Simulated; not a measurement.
Input and command of a calculation (plane waves; scalar-relativistic PAW potentials unless the input names others):

```yaml
crystal:
  lattice:
    - [4.9008246744, -6.9185575228, 0.0]
    - [4.9008246744, 6.9185575228, 0.0]
    - [0.0, 0.0, 4.7073980915]
  atoms:
    - { symbol: Li, position: [0.0, 0.0, 0.0] }
    - { symbol: Li, position: [0.5, 0.5, 0.5] }
    - { symbol: Li, position: [0.6550085362, 0.6550085362, 0.0] }
    - { symbol: Li, position: [0.3449914638, 0.3449914638, 0.0] }
    - { symbol: Li, position: [0.8268943793, 0.1731056207, 0.5] }
    - { symbol: Li, position: [0.1731056207, 0.8268943793, 0.5] }
    - { symbol: Li, position: [0.6565460027, 0.972888416, 0.0] }
    - { symbol: Li, position: [0.3434539973, 0.027111584, 0.0] }
    - { symbol: Li, position: [0.972888416, 0.6565460027, 0.0] }
    - { symbol: Li, position: [0.027111584, 0.3434539973, 0.0] }
    - { symbol: Li, position: [0.4977842647, 0.8198166033, 0.5] }
    - { symbol: Li, position: [0.5022157353, 0.1801833967, 0.5] }
    - { symbol: Li, position: [0.8198166033, 0.4977842647, 0.5] }
    - { symbol: Li, position: [0.1801833967, 0.5022157353, 0.5] }
    - { symbol: Sn, position: [0.8360381812, 0.8360381812, 0.5] }
    - { symbol: Sn, position: [0.1639618188, 0.1639618188, 0.5] }
    - { symbol: Sn, position: [0.6813007176, 0.3186992824, 0.0] }
    - { symbol: Sn, position: [0.3186992824, 0.6813007176, 0.0] }
basis:
  ecutwfc: 420
kpoints:
  mp_grid: { grid: [6, 6, 8] }
hamiltonian:
  xc: pbe
  hubbard: { sites: [{ species: Li, l: p, u_eff: 40.0 }] }
scf:
  occupations: { method: gaussian, width: 0.1 }
  max_iter: 75
output:
  forces: true
  eigenvalues: true
  stress: true
```

```bash
dft run input.yaml --threads 1 --pin off --max-ram 2560MiB --backend cpu --events-out ev --progress --plain --runs-dir out
```

Abridged log:
```
Basis set: ecut = 420 eV, 6233 PW (Γ), exchange–correlation on 120×120×64 points (8 copies of the dense FFT grid, shifted against one another)
Bands: 67, of which v1, the nominal top of the filled ones, is band 49 counted from 1 (48 counted from 0)
Symmetry: 8 space group operations
k-points: 65 of 288
SCF iter   1: F=—  HF=-26859.784530 eV  |F-HF|=—  |Δ(HF+E_count)|=         —  Δρ=5.60e-2  dr2=2.60e1  ethr=3.10e-3  ⟨swp⟩=14.4  Hψ=31356  notcnv=0  defer=198
SCF iter   2: F=—  HF=-26853.778721 eV  |F-HF|=—  |Δ(HF+E_count)|=    6.01e0  Δρ=3.05e-2  dr2=6.97e0  ethr=3.10e-3  ⟨swp⟩=3.4  Hψ=8344  notcnv=0  defer=692
SCF iter   3: F=—  HF=-26852.052431 eV  |F-HF|=—  |Δ(HF+E_count)|=    1.73e0  Δρ=6.26e-3  dr2=1.24e-1  ethr=3.10e-3  ⟨swp⟩=3.8  Hψ=8376  notcnv=0  defer=683
SCF iter   4: F=—  HF=-26852.055599 eV  |F-HF|=—  |Δ(HF+E_count)|=   3.17e-3  Δρ=2.23e-3  dr2=2.41e-2  ethr=1.26e-4  ⟨swp⟩=3.2  Hψ=7317  notcnv=0  defer=679
SCF iter   5: F=—  HF=-26852.070716 eV  |F-HF|=—  |Δ(HF+E_count)|=   1.51e-2  Δρ=1.14e-3  dr2=1.82e-2  ethr=2.46e-5  ⟨swp⟩=3.0  Hψ=7123  notcnv=0  defer=670
SCF iter   6: F=—  HF=-26852.068586 eV  |F-HF|=—  |Δ(HF+E_count)|=   2.13e-3  Δρ=3.12e-4  dr2=8.82e-4  ethr=1.85e-5  ⟨swp⟩=2.5  Hψ=6866  notcnv=0  defer=659
SCF iter   7: F=—  HF=-26852.068945 eV  |F-HF|=—  |Δ(HF+E_count)|=   3.60e-4  Δρ=1.10e-4  dr2=1.05e-4  ethr=9.00e-7  ⟨swp⟩=3.0  Hψ=6026  notcnv=0  defer=659
SCF iter   8: F=—  HF=-26852.068944 eV  |F-HF|=—  |Δ(HF+E_count)|=   1.20e-6  Δρ=3.96e-5  dr2=8.20e-6  ethr=1.07e-7  ⟨swp⟩=3.4  Hψ=7102  notcnv=0  defer=659
SCF iter   9: F=—  HF=-26852.069005 eV  |F-HF|=—  |Δ(HF+E_count)|=   6.12e-5  Δρ=1.06e-5  dr2=5.90e-7  ethr=8.37e-9  ⟨swp⟩=3.0  Hψ=7258  notcnv=0  defer=659
SCF iter  10: F=-26852.069006 eV  HF=-26852.069006 eV  |F-HF|=1.04e-8  |Δ(HF+E_count)|=   3.80e-7  Δρ=2.98e-6  dr2=3.98e-8  ethr=1.02e-10  ⟨swp⟩=24.6  Hψ=34344  notcnv=0
SCF 1 converged in 10 iterations: F = -26852.069006 eV  dr2 = 3.98e-8
SCF converged after 10 iterations
Free energy (F): -26852.069006 eV
Harris-Foulkes:  -26852.069006 eV  (|F-HF|=1.04e-8)
Internal energy: -26852.053131 eV  (E = F + TS)
E sigma→0 (E₀):  -26852.061069 eV
Entropy (-TS):   -0.015874 eV (-0.882 meV/atom)
Fermi energy:    9.432979 eV
--- Forces (eV/Å), atoms counted from 1 ---
  atom   1  Li     0.00000000     0.00000000     0.00000000
  atom   2  Li     0.00000000     0.00000000     0.00000000
  atom   3  Li     0.13502955     0.00000000     0.00000000
  atom   4  Li    -0.13502955     0.00000000     0.00000000
  atom   5  Li     0.00000000    -1.01420178     0.00000000
  atom   6  Li     0.00000000     1.01420178     0.00000000
  atom   7  Li     0.80978121     0.46649380     0.00000000
  atom   8  Li    -0.80978121    -0.46649380     0.00000000
  atom   9  Li     0.80978121    -0.46649380     0.00000000
  atom  10  Li    -0.80978121     0.46649380     0.00000000
  atom  11  Li    -0.27625159    -0.30723442     0.00000000
  atom  12  Li     0.27625159     0.30723442     0.00000000
  atom  13  Li    -0.27625159     0.30723442     0.00000000
  atom  14  Li     0.27625159    -0.30723442     0.00000000
  atom  15  Sn     1.50780032     0.00000000     0.00000000
  atom  16  Sn    -1.50780032     0.00000000     0.00000000
  atom  17  Sn     0.00000000    -0.77415261     0.00000000
  atom  18  Sn     0.00000000     0.77415261     0.00000000
--- Stress (GPa, compression-positive) ---
       34.172748       0.000000       0.000000
        0.000000      37.140672       0.000000
        0.000000       0.000000      38.078351
  P = ⅓ Tr σ = 36.4639 GPa (364.639 kbar)
Occupation matrices written to <dir>
```

Task: What should be changed?

Result: The fault is an enormous or negative U (hamiltonian.hubbard: not typed → {"sites": [{"species": "Li", "l": "p", "u_eff": 40.0}]}, the first being the value of the sound run). Setting it back cures it. The run converged all the same, with an energy at zero smearing 6.5 eV/atom above the reference's (the Hamiltonian itself differs), pressure 36.46 GPa, largest force 1.508 eV/Å, no gap on the mesh, so convergence alone doesn't show that an input is right. A reference run on usual settings, whose relaxation ended at this geometry, converged, and the end of its own relaxation has pressure 0.00 GPa, largest force 0.002 eV/Å, no gap on the mesh.

The run took 2.5 min on 1 thread of Arm Neoverse V2 (shared host), peak memory 2.2 GiB.